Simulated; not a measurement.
**How fast does C move in Si?**

Theory: DFT PBE, scalar-relativistic, plane waves, PAW. Run with 420 eV cutoff, 2×2×2 k-mesh, shifted by half a step, Gaussian smearing of 0.02 eV, no spin polarisation.

Host crystal, relaxed:

```
CELL_PARAMETERS angstrom
3.85128 0.00000 0.00000
-1.92564 3.33531 0.00000
0.00000 0.00000 6.36502
ATOMIC_POSITIONS crystal
Si 0.33333 0.66667 0.06293
Si 0.66667 0.33333 0.56293
Si 0.33333 0.66667 0.43707
Si 0.66667 0.33333 0.93707
```

In a supercell of 32 host sites, C trades places with a neighbouring Si vacancy, moving 3.40 Å. Climbing-image nudged elastic band at fixed cell; the order of the saddle wasn't checked, and the small cell leaves errors of about a tenth of an eV.

```
image path (Å) E − E(0) (eV)
    0      0.00          0.000
    1      0.66          0.430
    2      1.32          2.076
    3      1.97          3.678
    4      2.63          2.076
    5      3.29          0.430
    6      3.95          0.000
```

Q: What are the barriers forward and back, and what attempt frequency does the shape suggest?

A: Forward 3.68 eV, back 3.68 eV, the ends being level. For a sinusoidal profile E_b sin²(πx/l), with the C atom alone moving, ν = (1/l)√(E_b/2m) = 1.1×10¹³ s⁻¹, within an order of magnitude of the customary 10¹³ s⁻¹; a true prefactor needs the vibrations at the minimum and at the saddle.

Q: With ν = 10¹³ s⁻¹, how often does the exchange happen at 300, 600 and 1000 K once atom and vacancy are neighbours, taking the host as solid throughout? Does that give the diffusivity?

A: k = ν exp(−E_b/k_BT):
```csv
T (K),k (1/s),wait (s)
300,1.6×10⁻⁴⁹,6.1×10⁴⁸
600,1.3×10⁻¹⁸,7.8×10¹⁷
1000,2.9×10⁻⁶,3.4×10⁵
```

No. The atom can jump only when a vacancy is beside it, so where vacancies are thermal the activation energy of diffusion adds the vacancy's formation energy less any binding to C; where doping, quenching or off-stoichiometry fixes their number, it doesn't. And repeated exchanges only swap the two back and forth: C gets on when the vacancy moves round it by other jumps, which the correlation factor counts. An error of 0.1 eV in the barrier changes k by a factor of 48 at 300 K and 3.2 at 1000 K.

Cost: 1 run of about 24 core-minutes, on Intel Xeon Processor @ 2.50GHz (Skylake/Cascade Lake) (shared hosts).